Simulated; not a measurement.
Crystal: LaSe.

```
La Se
1.0
     0.00000    3.03000    3.03000
     3.03000    0.00000    3.03000
     3.03000    3.03000    0.00000
La Se
1 1
Cartesian
  0.0000 0.0000 0.0000
  3.0300 3.0300 3.0300
```

* Program: an electronic-structure code
* Task: relaxation of cell and atoms
* Functional: RPBE
* Potentials or basis: built-in PAW
* Cutoff: 420 eV (not typed: the program's choice for these potentials)
* k mesh: 8 × 8 × 8
* Occupations: fermi-dirac, width 0.05 eV
* Spin: no spin polarisation

At the start: volume 27.82 Å³/atom.

Q: How do energy, volume and symmetry change on relaxing?

A: It ends after 5 steps and the volume is 29.23 Å³/atom (+5.1 %); space group Fm-3m (No. 225, to 0.05 Å).

Step by step:
```
step  energy change (eV)  largest force (eV/Å)  volume (Å³)
   1              0.0000                0.0000        55.64
   2             -0.0055                0.0000        61.21
   3             -0.0288                0.0000        58.69
   4             -0.0290                0.0000        58.46
   5             -0.0290                0.0000        58.46
```

Final structure:
```yaml
crystal:
  lattice:
    - [0.00000, 3.08042, 3.08042]
    - [3.08042, 0.00000, 3.08042]
    - [3.08042, 3.08042, 0.00000]
  atoms:
    - { symbol: La, position: [0.00000, 0.00000, 0.00000] }
    - { symbol: Se, position: [0.50000, 0.50000, 0.50000] }
```

Caveat: the plane-wave basis is chosen anew once the cell has moved, so the energies of steps on either side of that aren't comparable; the PAW data sets come from PBE, with cores solved anew for the run's functional, which leaves a small shift of forces and pressure.

Time and hardware: the RPBE cell relaxation behind this (2 atoms in its input) needed 2.4 s (wall time) on 2 threads of Intel Xeon 6975P-C (Granite Rapids), with a peak memory of 0.41 GiB. Launch command: `dft run input.yaml --threads 2 --pin off --max-ram 5632MiB --backend cpu --events-out ev --progress --plain --runs-dir out`. The host was shared with other jobs. The program was a development build.
